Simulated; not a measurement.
## Structures of ScAs: which is lowest?

Plane-wave DFT with scalar-relativistic PAW potentials, cutoff 420 eV, Γ-centred meshes chosen by cell and gap, Gaussian smearing with energies taken to zero width. Every cell was relaxed (cell and atoms) in a run of its own, within the symmetry of its start. Functional: PBE.

Relaxed structures (starts from databases or built by putting these elements on another compound's sites):
A. Fm-3m, 2 atoms in the computed cell, a = 5.484 Å; sites (symmetry × multiplicity) Sc m-3m × 4, As m-3m × 4; start: database
B. F-43m, 2 atoms in the computed cell, a = 6.114 Å; sites (symmetry × multiplicity) Sc -43m × 4, As -43m × 4; start: built
C. Pm-3m, 2 atoms in the computed cell, a = 3.391 Å; sites (symmetry × multiplicity) Sc m-3m × 1, As m-3m × 1; start: built

Rank them by energy. Could pressure change the order?

| structure | group | E − E(lowest) (meV/atom) | V (Å³/atom) | gap on mesh (eV) |
| --- | --- | --- | --- | --- |
| A | Fm-3m | 0.0 | 20.61 | 0.00 |
| C | Pm-3m | 490 | 19.49 | 0.00 |
| B | F-43m | 499 | 28.56 | 1.58 |

A is lowest, 490 meV/atom under C. C is denser by 1.12 Å³/atom, so pressure favours it: ΔE/ΔV, with ΔE in eV and 1 eV/Å³ = 160.2 GPa, gives about 70 GPa for equal enthalpy if both cells were rigid; at such pressures compression changes ΔV much, so this is a scale only. Other structures may lie lower than all of these, and vibrations aren't counted.

Run times: 3 timed runs behind this (PBE cell relaxation; inputs of 2 atoms) needed 5.3 to 21 s of wall time each, on one thread of Intel Xeon 6975P-C (Granite Rapids) or Intel Xeon Platinum 8375C (Ice Lake). Launch command: `dft run input.yaml --threads 1 --pin off --max-ram 2560MiB --backend cpu --events-out ev --progress --plain --runs-dir out`. The hosts were shared, and the program was a development build.
